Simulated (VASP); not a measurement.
# How much does the functional matter? Optical spectrum of independent particles, fluorides

VASP 6.6.1; each system has one starting cell and one k mesh. ENCUT: 460 eV.

LDA runs on LDA potentials, the others on PBE ones.

ε at zero frequency, electronic:

| System | Space group | k mesh | LDA | PBE | PBEsol | r2SCAN |
|---|---|---|---|---|---|---|
| KMgF₃ | Pm-3m | 8 × 8 × 8 | 2.14 | 2.07 | 2.10 | 1.96 |
| CaF₂ | Fm-3m | 10 × 10 × 10 | 2.35 | 2.28 | 2.32 | 2.15 |
| CdF₂ | Fm-3m | 6 × 6 × 6 | 2.86 | 2.73 | 2.80 | 2.48 |
| PbF₂ | Fm-3m | 10 × 10 × 10 | 3.69 | 3.54 | 3.62 | 3.26 |

LDA above PBE for every system; PBEsol above PBE for every system; r2SCAN below PBE for every system.

Refractive index at 633 nm:

| System | Space group | k mesh | LDA | PBE | PBEsol | r2SCAN |
|---|---|---|---|---|---|---|
| KMgF₃ | Pm-3m | 8 × 8 × 8 | 1.47 | 1.45 | 1.46 | 1.41 |
| CaF₂ | Fm-3m | 10 × 10 × 10 | 1.55 | 1.52 | 1.53 | 1.47 |
| CdF₂ | Fm-3m | 6 × 6 × 6 | 1.73 | 1.68 | 1.71 | 1.59 |
| PbF₂ | Fm-3m | 10 × 10 × 10 | 1.98 | 1.93 | 1.96 | 1.84 |

LDA above PBE for every system; PBEsol above PBE for every system; r2SCAN below PBE for every system.

Limits: The pull between electron and hole is left out; the onset follows the functional's gap, which semilocal functionals make too small; spin-orbit coupling is left out, which matters most with heavy elements; the meshes are coarse for spectra: peaks stand apart that denser ones merge, and ε at zero frequency can come out too high, most of all with small gaps.

## Input for CaF₂ under LDA

INCAR:
```
SYSTEM = CaF2
PREC     = Accurate       ! precision mode
ENCUT    = 460            ! plane-wave cutoff, eV
ISMEAR   = 0              ! smearing method
SIGMA    = 0.02           ! smearing width, eV
EDIFF    = 1E-7           ! SCF threshold, eV
LASPH    = .TRUE.         ! aspherical terms in the spheres
KPAR     = 4            
LWAVE    = .TRUE.         ! write WAVECAR
LCHARG   = .FALSE.        ! write CHGCAR
LOPTICS  = .TRUE.         ! frequency-dependent dielectric function
ALGO     = Normal         ! electronic algorithm
NBANDS   = 32             ! bands
NEDOS    = 2000           ! points of the DOS
CSHIFT   = 0.1          
GGA      = CA             ! functional
```

KPOINTS:
```
k-points
0
Gamma
  10 10 10
```

POSCAR:
```
CaF2
1.0
    0.0000000000      2.7310000000      2.7310000000
    2.7310000000      0.0000000000      2.7310000000
    2.7310000000      2.7310000000      0.0000000000
Ca F
1 2
Direct
    0.0000000000      0.0000000000      0.0000000000
    0.7500000000      0.7500000000      0.7500000000
    0.2500000000      0.2500000000      0.2500000000
```

Commands:
```
cat potpaw_LDA.64/Ca_sv/POTCAR potpaw_LDA.64/F/POTCAR > POTCAR
mpirun -np 4 vasp_std > vasp.out
```

Time and hardware: 16 timed runs behind this (inputs of 3 to 5 atoms) needed 4.9 s to 1.8 min of wall time each (median 13 s), on 4 MPI ranks of AMD EPYC 9R45 (Zen 5) or Intel Xeon 6975P-C (Granite Rapids). The hosts were shared with other jobs, which can slow a run.
